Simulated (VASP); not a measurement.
Crystal: ScF3.

```
CELL_PARAMETERS angstrom
4.01245 0.00000 0.00000
0.00000 4.01245 0.00000
0.00000 0.00000 4.01245
ATOMIC_POSITIONS crystal
Sc 0.00000 0.00000 0.00000
F 0.50000 0.00000 0.00000
F 0.00000 0.50000 0.00000
F 0.00000 0.00000 0.50000
```

```yaml
Program: VASP 6.6.1
Task: relaxation of cell and atoms
Functional: PBE
Potentials_or_basis: VASP PAW PBE potentials, release 64 (Sc_sv, F)
Cutoff: 600 eV
k_mesh: 6 × 6 × 6
Occupations: gaussian, width 0.02 eV
Spin: no spin polarisation
```

At the start: pressure 4.1 GPa; volume 16.15 Å³/atom.

Q: Where does the relaxation end?

A: Over 3 steps the energy falls by 8.6 meV/atom and the volume is 16.84 Å³/atom (+4.3 %); space group Pm-3m (No. 221, to 0.05 Å).

The path:
```
step  energy change (eV)  largest force (eV/Å)  pressure (GPa)  volume (Å³)
   1              0.0000                0.0000            4.12        64.60
   2             -0.0287                0.0000           -1.48        68.56
   3             -0.0343                0.0000           -0.03        67.37
```

Final structure:
```cif
data_structure
_symmetry_space_group_name_H-M 'P 1'
_symmetry_Int_Tables_number 1
_cell_length_a 4.0690
_cell_length_b 4.0690
_cell_length_c 4.0690
_cell_angle_alpha 90.000
_cell_angle_beta 90.000
_cell_angle_gamma 90.000
_cell_volume 67.37
loop_
_atom_site_label
_atom_site_type_symbol
_atom_site_fract_x
_atom_site_fract_y
_atom_site_fract_z
_atom_site_occupancy
Sc1 Sc 0.00000 0.00000 0.00000 1
F1 F 0.50000 0.00000 0.00000 1
F2 F 0.00000 0.50000 0.00000 1
F3 F 0.00000 0.00000 0.50000 1
```

Cost: the PBE cell relaxation behind this (4 atoms in its input) took 63 s on one MPI rank of AMD EPYC 7R43 (Zen 3). Command: `mpirun -np 1 vasp_std > vasp.out`. The host was shared, so the time is rough.
